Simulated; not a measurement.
# K2Se: varying the input

Aim: change settings of a sound input for K2Se at random, sound and unsound, see how each run ends, and step back from each failure until it runs.

Program: an electronic-structure code. Level of theory: DFT PBE, scalar-relativistic, plane waves, PAW for the reference; the trials change it, as their inputs show. These are calculated values, not measurements.

11 further runs of the same task are left out: 2 that didn't finish, 9 set aside as unsound or not needed.

**1. The system as given**

Symmetry: Fm-3m, No. 225, cubic system. The conventional cell has a = 7.676 Å, b = 7.676 Å, c = 7.676 Å, α = 90.00°, β = 90.00°, γ = 90.00°. Around K (site symmetry -43m) lie 4 Se at 3.32 Å. Around Se (site symmetry m-3m) lie 8 K at 3.32 Å.

Structure file:

```cif
data_structure
_symmetry_space_group_name_H-M 'Fm-3m'
_symmetry_Int_Tables_number 225
_cell_length_a 7.6760
_cell_length_b 7.6760
_cell_length_c 7.6760
_cell_angle_alpha 90.000
_cell_angle_beta 90.000
_cell_angle_gamma 90.000
_cell_volume 452.28
loop_
_atom_site_label
_atom_site_type_symbol
_atom_site_symmetry_multiplicity
_atom_site_Wyckoff_symbol
_atom_site_fract_x
_atom_site_fract_y
_atom_site_fract_z
_atom_site_occupancy
K1 K 8 c 0.25000 0.75000 0.75000 1
Se1 Se 4 a 0.00000 0.00000 0.00000 1
```

Source of the structure: the Crystallography Open Database. It is taken as it stands there.

**2. The reference input**

The input, input.yaml:

```yaml
crystal:
  lattice:
    - [0.0, 3.838, 3.838]
    - [3.838, 0.0, 3.838]
    - [3.838, 3.838, 0.0]
  atoms:
    - { symbol: K, position: [0.25, 0.25, 0.25] }
    - { symbol: K, position: [0.75, 0.75, 0.75] }
    - { symbol: Se, position: [0.0, 0.0, 0.0] }
basis:
  ecutwfc: 420
kpoints:
  mp_grid: { grid: [4, 4, 4] }
hamiltonian:
  xc: pbe
scf:
  occupations: { method: gaussian, width: 0.1 }
output:
  forces: true
  stress: true
  eigenvalues: true
```


Settings here are deliberately varied, not converged. Energies are extrapolated to zero smearing. Many trials also carry a cap on SCF cycles, which stays when other changes are undone.

**3. Trial 1**

input.yaml: that of step 2 with these lines changed.

```diff
@@ -10,3 +10,3 @@
 basis:
-  ecutwfc: 420
+  ecutwfc: 450
 kpoints:
@@ -17,2 +17,3 @@
   occupations: { method: gaussian, width: 0.1 }
+  n_extra_bands: 8
 output:
```

On the command line:

```
dft run input.yaml --threads 1 --pin off --max-ram 1331MiB --backend cpu --events-out ev --progress --plain --runs-dir out
```

Standard output, shortened:

```text
Warning: RAYON_NUM_THREADS=1 ignored (pool sized by the plan → 1); use --threads N
scf.n_extra_bands = 8 over 17 filled bands (N_el = 34.0): the run solves 25 bands
[...]
Pseudopotentials: kind: paw
Pseudopotential: K, paw, valence charge 9, recommended cutoff 420 eV (normal), K.paw
Pseudopotential: Se, paw, valence charge 16, recommended cutoff 420 eV (normal), Se.paw
Functional definition: PBE
[...]
Crystal: 3 atoms, lattice volume = 113.069 Å³
Basis set: ecut = 450 eV, 2445 PW (Γ), exchange–correlation on 80×80×80 points (8 copies of the dense FFT grid, shifted against one another)
Bands: 25, of which v1, the nominal top of the filled ones, is band 17 counted from 1 (16 counted from 0)
Symmetry: 48 space group operations
Space group: Fm-3m (ITA 225), of the structure as read, at distance tolerance 4.8e-5 Å
k-points: 8 of 64
[...]
SCF iter   1: F=—  HF=-8547.970578 eV  |F-HF|=—  |Δ(HF+E_count)|=         —  Δρ=6.88e-4  dr2=7.70e-4  ethr=1.77e-3  ⟨swp⟩=7.8  Hψ=1017  notcnv=0
[...]
SCF iter   7: F=-8547.970210 eV  HF=-8547.970210 eV  |F-HF|=1.85e-9  |Δ(HF+E_count)|=   3.25e-7  Δρ=8.34e-7  dr2=7.00e-10  ethr=2.94e-10  ⟨swp⟩=6.9  Hψ=948  notcnv=0
[...]
SCF converged after 7 iterations
Free energy (F): -8547.970210 eV
[...]
E sigma→0 (E₀):  -8547.970210 eV
Fermi energy:    3.902238 eV
[...]
--- Forces (eV/Å), atoms counted from 1 ---
  atom   1  K     -0.00000000     0.00000000    -0.00000000
  atom   2  K     -0.00000000    -0.00000000     0.00000000
  atom   3  Se    -0.00000000     0.00000000    -0.00000000
[...]
--- Stress (GPa, compression-positive) ---
        0.461046       0.000000      -0.000000
       -0.000000       0.461046       0.000000
       -0.000000      -0.000000       0.461046
  P = ⅓ Tr σ = 0.4610 GPa (4.610 kbar)
--- Band table (eV; the first three rows and the last of 8) ---
  k-point 0: bands = ["-42.0130", "-42.0130", "-42.0130", "-42.0113", "-42.0113", "-26.5187", "-26.4643", "-10.0947", "-10.0947", "-10.0947", "-9.9169", "-9.9169", "-9.9169", "-7.1995", "2.6868", "2.6868", "2.6868", "4.9741", "8.1434", "8.1434", "10.1479", "10.1479", "10.1479", "10.5642", [...]
[...]
```

It took 3.6 s on 1 thread of an x86-64 CPU, shared host; peak memory 0.36 GiB.

The run converges in 7 SCF iterations on 8 irreducible k-points: energy 0.06 meV per atom below the reference, pressure 0.46 GPa, gap between the k-points 2.15 eV.

**4. Trial 2**

The input, input.yaml:

```yaml
crystal:
  lattice:
    - [0.0, 3.838, 3.838]
    - [3.838, 0.0, 3.838]
    - [3.838, 3.838, 0.0]
  atoms:
    - { symbol: K, position: [0.832, 0.375, 1.057], spin: 4.0 }
    - { symbol: K, position: [1.332, 0.875, 1.557] }
    - { symbol: Se, position: [0.582, 0.125, 0.807] }
basis:
  ecutwfc: 260
kpoints:
  mp_grid: { grid: [2, 2, 2] }
hamiltonian:
  xc: pbe
scf:
  occupations: { method: gaussian, width: 0.029 }
  lower_state_search: "off"
  mixing:
    algorithm: msr1
    ndim: 12
    preconditioner: local_kerker
    globalisation: backtrack
  max_iter: 51
output:
  forces: true
  stress: true
  eigenvalues: true
  populations: true
magnetization:
  spin_polarized: true
```

On the command line:

```
dft run input.yaml --threads 1 --pin off --max-ram 1331MiB --backend cpu --events-out ev --progress --plain --runs-dir out
```

Standard output:

```text
Error: inconsistent input (scf.mixing.globalisation, scf.mixing.algorithm): a globalisation arm cannot compose with algorithm: msr1 — msr1 already controls and certifies its own steps through its trust region, and a second step-length controller rescaling those steps invalidates its predictive record; use one or the other (dropping the algorithm lets auto select broyden under the globalisation)
```

Wall time 0.03 s (1 thread, shared host); peak memory 0.05 GiB.

The program refuses the input.

**5. Trial 2, with the mixing set back**

input.yaml: that of step 4 with these lines changed.

```diff
@@ -18,7 +18,2 @@
   lower_state_search: "off"
-  mixing:
-    algorithm: msr1
-    ndim: 12
-    preconditioner: local_kerker
-    globalisation: backtrack
   max_iter: 51
```

On the command line:

```
dft run input.yaml --threads 1 --pin off --max-ram 1331MiB --backend cpu --events-out ev --progress --plain --runs-dir out
```

Standard output, shortened:

```text
Warning: basis.ecutwfc = 260 eV is below the records' recommended 420 eV, and the density's cutoff is lower with it unless basis.ecutrho_ratio is high enough to keep the records' density cutoff: compare with a run at a higher cutoff
Warning: RAYON_NUM_THREADS=1 ignored (pool sized by the plan → 1); use --threads N
[...]
Pseudopotentials: kind: paw
Pseudopotential: K, paw, valence charge 9, recommended cutoff 420 eV (normal), K.paw
Pseudopotential: Se, paw, valence charge 16, recommended cutoff 420 eV (normal), Se.paw
Functional definition: PBE
[...]
Crystal: 3 atoms, lattice volume = 113.069 Å³
Basis set: ecut = 260 eV, 1067 PW (Γ), exchange–correlation on 60×60×60 points (8 copies of the dense FFT grid, shifted against one another)
Bands: 23, of which v1, the nominal top of the filled ones, is band 17 counted from 1 (16 counted from 0)
Symmetry: 24 space group operations
Space group: F-43m (ITA 216), of the structure as read, at distance tolerance 4.8e-5 Å
Magnetic group: BNS 216.74 (UNI 1576), of the structure as read, at distance tolerance 4.8e-5 Å
k-points: 3 of 8
[...]
Starting moments: Σ|m| = 4 μB on 1 of 3 sites
[...]
WARN: the starting moments were not kept: the SCF closed with an absolute magnetisation of 2.0e-6 μB, where they sum to 4 μB in size (1 site). That is at most 0.1 of that sum. Measured as dr2_m measures the in/out step, that magnetisation stands 3.5e-13 eV from none, at or under the [...]
SCF converged after 14 iterations
Magnetization: 0.0000 μB (17.0000 up, 17.0000 down)
Absolute magnetization: 0.0000 μB (∫|ρ↑−ρ↓|, with the PAW one-centre terms)
Spin contamination: 0.0000 ħ² per cell (⟨S²⟩ above its minimum at these occupations)
Per-site moments (μB) at R_I (Å): [(8.993542937219917e-8, 1.3710697686364284), (4.933233248338038e-11, 1.3710697686364284), (-6.420142414261496e-7, 1.3710697686364284)]
Free energy (F): -8547.462438 eV
[...]
E sigma→0 (E₀):  -8547.462438 eV
Fermi energy:    3.960153 eV
[...]
--- Forces (eV/Å), atoms counted from 1 ---
  atom   1  K     -0.00000000     0.00000000    -0.00000000
  atom   2  K      0.00000000    -0.00000000    -0.00000000
  atom   3  Se    -0.00000000    -0.00000000    -0.00000000
[...]
--- Stress (GPa, compression-positive) ---
        0.611462       0.000000      -0.000000
        0.000000       0.611462       0.000000
       -0.000000       0.000000       0.611462
  P = ⅓ Tr σ = 0.6115 GPa (6.115 kbar)
--- Band table (eV; the first three rows and the last of 6) ---
[... band rows left out ...]
[...]
--- Löwdin populations: 3 sites ---
  site symbol       q [e]    m [muB]
     0      K      8.2917     0.0000
     1      K      8.2917     0.0000
     2     Se     17.2670    -0.0000
  spilling = 0.004400 (of n_electrons = 34.000000)
```

Run time: 3.8 s. Hardware: 1 thread of an x86-64 CPU, shared host; peak memory 0.31 GiB.

The run converges in 14 SCF iterations on 3 irreducible k-points: energy 169 meV per atom above the reference, pressure 0.61 GPa, gap between the k-points 2.12 eV, cell moment 0.00 μB. It warns that the cutoff lies under the recommended one; that the starting moments were lost.

**6. Trial 3**

input.yaml: that of step 2 with these lines changed.

```diff
@@ -12,3 +12,3 @@
 kpoints:
-  mp_grid: { grid: [4, 4, 4] }
+  mp_grid: { grid: [1, 1, 1], shift: [0.25, 0.25, 0.25] }
 hamiltonian:
@@ -17,2 +17,3 @@
   occupations: { method: gaussian, width: 0.1 }
+  max_iter: 40
 output:
@@ -21 +22,5 @@
   eigenvalues: true
+magnetization:
+  spin_polarized: true
+  initial_magnetization: 6.0
+  spin_locking: { lock_magnetization: hard }
```

On the command line:

```
dft run input.yaml --threads 1 --pin off --max-ram 1331MiB --backend cpu --events-out ev --progress --plain --runs-dir out
```

Standard output, shortened:

```text
Warning: output.stress: scf.convergence.dr2_threshold = 1e-7 eV (the SCF's general default) is looser than the 3e-10 eV advised for a printed stress (1e-10 eV for each atom of the cell: 3). What an SCF threshold leaves in a stress goes as its square root, and in the free energy as the [...]
Warning: RAYON_NUM_THREADS=1 ignored (pool sized by the plan → 1); use --threads N
[...]
Pseudopotentials: kind: paw
Pseudopotential: K, paw, valence charge 9, recommended cutoff 420 eV (normal), K.paw
Pseudopotential: Se, paw, valence charge 16, recommended cutoff 420 eV (normal), Se.paw
Functional definition: PBE
[...]
Crystal: 3 atoms, lattice volume = 113.069 Å³
Basis set: ecut = 420 eV, 2229 PW (Γ), exchange–correlation on 80×80×80 points (8 copies of the dense FFT grid, shifted against one another)
Bands: 24, of which v1, the nominal top of the filled ones, is band 17 counted from 1 (16 counted from 0)
Symmetry: 12 space group operations
k-points: 1
[...]
Starting moments: Σ|m| = 6 μB on 3 of 3 sites
[...]
SCF converged after 9 iterations
Stability checked in part: among states of this total moment the steps that led to this state did not find it unstable. No probe was made; neither looks for a lower state of another moment (fixed_total_moment; see scf.lower_state_search)
Magnetization: 6.0000 μB (20.0000 up, 14.0000 down)
Absolute magnetization: 6.0041 μB (∫|ρ↑−ρ↓|, with the PAW one-centre terms)
Spin contamination: 0.0009 ħ² per cell (⟨S²⟩ above its minimum at these occupations)
Per-site moments (μB) at R_I (Å): [(0.3760668302230608, 1.3710697686364288), (0.376066830223061, 1.3710697686364288), (2.7291843075975604, 1.3710697686364288)]
Free energy (F): -8532.591918 eV
[...]
E sigma→0 (E₀):  -8532.591918 eV
Fermi energy:    3.767865 (↑ 7.538092, ↓ -4.261421) eV
[...]
--- Forces (eV/Å), atoms counted from 1 ---
  atom   1  K      0.01639817     0.01639817     0.01639817
  atom   2  K     -0.01639817    -0.01639817    -0.01639817
  atom   3  Se    -0.00000000     0.00000000    -0.00000000
[...]
--- Stress (GPa, compression-positive) ---
        4.922280      -0.572149      -0.572149
       -0.572149       4.922280      -0.572149
       -0.572149      -0.572149       4.922280
  P = ⅓ Tr σ = 4.9223 GPa (49.223 kbar)
--- Band table (eV) ---
[... band rows left out ...]
[...]
```

Run time: 3.3 s. Hardware: 1 thread of an x86-64 CPU, shared host; peak memory 0.34 GiB.


**7. Trial 4**

input.yaml: that of step 2 with these lines changed.

```diff
@@ -10,5 +10,6 @@
 basis:
-  ecutwfc: 420
+  ecutwfc: "18 Ha"
+  ecutrho_ratio: 12
 kpoints:
-  mp_grid: { grid: [4, 4, 4] }
+  mp_grid: { kspacing: 1.1 }
 hamiltonian:
@@ -17,5 +18,11 @@
   occupations: { method: gaussian, width: 0.1 }
+  lower_state_search: "off"
+  mixing: { ndim: 3 }
+  max_iter: 82
 output:
-  forces: true
-  stress: true
+  forces: false
+  stress: false
   eigenvalues: true
+magnetization:
+  spin_polarized: true
+  initial_magnetization: 2.0
```

On the command line:

```
dft run input.yaml --threads 1 --pin off --max-ram 1331MiB --backend cpu --events-out ev --progress --plain --runs-dir out
```

Standard output, shortened:

```text
Warning: RAYON_NUM_THREADS=1 ignored (pool sized by the plan → 1); use --threads N
[...]
Pseudopotentials: kind: paw
Pseudopotential: K, paw, valence charge 9, recommended cutoff 420 eV (normal), K.paw
Pseudopotential: Se, paw, valence charge 16, recommended cutoff 420 eV (normal), Se.paw
Functional definition: PBE
[...]
Crystal: 3 atoms, lattice volume = 113.069 Å³
Basis set: ecut = 489.804952427784 eV, 2733 PW (Γ)
Bands: 22, of which v1, the nominal top of the filled ones, is band 17 counted from 1 (16 counted from 0)
Symmetry: 48 space group operations
Space group: Fm-3m (ITA 225), of the structure as read, at distance tolerance 4.8e-5 Å
Magnetic group: BNS 225.116 (UNI 1618), of the structure as read, at distance tolerance 4.8e-5 Å
k-points: 3 of 8
[...]
Starting moments: Σ|m| = 2 μB on 3 of 3 sites
[...]
SCF iter   1: F=—  HF=-8546.493115 eV  |F-HF|=—  |Δ(HF+E_count)|=         —  Δρ=4.24e-2 (↑3.86e-2 ↓4.24e-2)  dr2=7.04e0  dr2_m=9.59e-1  M=2.000 μB ∫|m|=2.022 μB  β_m=1.00  ethr=3.10e-3  ⟨swp⟩=6.3  Hψ=602  notcnv=0
[...]
SCF iter  14: F=-8547.867224 eV  HF=-8547.867224 eV  |F-HF|=1.81e-9  |Δ(HF+E_count)|=   1.02e-8  Δρ=2.85e-7 (↑1.78e-7 ↓2.85e-7)  dr2=3.77e-10  dr2_m=6.17e-12  M=0.000 μB ∫|m|=0.000 μB  ethr=3.71e-12  ⟨swp⟩=1.2  Hψ=398  notcnv=0
WARN: the starting moments were not kept: the SCF closed with an absolute magnetisation of 2.2e-6 μB, where they sum to 2 μB in size (3 sites). That is at most 0.1 of that sum. Measured as dr2_m measures the in/out step, that magnetisation stands 4.9e-13 eV from none, at or under the [...]
SCF converged after 14 iterations
Magnetization: 0.0000 μB (17.0000 up, 17.0000 down)
Absolute magnetization: 0.0000 μB (∫|ρ↑−ρ↓|, with the PAW one-centre terms)
Spin contamination: 0.0000 ħ² per cell (⟨S²⟩ above its minimum at these occupations)
Per-site moments (μB) at R_I (Å): [(-2.9689660733761227e-8, 1.3710697686364288), (-2.9689660827901984e-8, 1.3710697686364288), (6.900134418917491e-7, 1.3710697686364288)]
Free energy (F): -8547.867224 eV
[...]
E sigma→0 (E₀):  -8547.867224 eV
Fermi energy:    3.963193 eV
[...]
--- Band table (eV; the first three rows and the last of 6) ---
[... band rows left out ...]
[...]
```

It took 11 s on 1 thread of an x86-64 CPU, shared host; peak memory 0.59 GiB.

The run converges in 14 SCF iterations on 3 irreducible k-points: energy 34.3 meV per atom above the reference, gap between the k-points 2.12 eV, cell moment 0.00 μB. It warns that the starting moments were lost.

(Continued in part 2 of 2.)
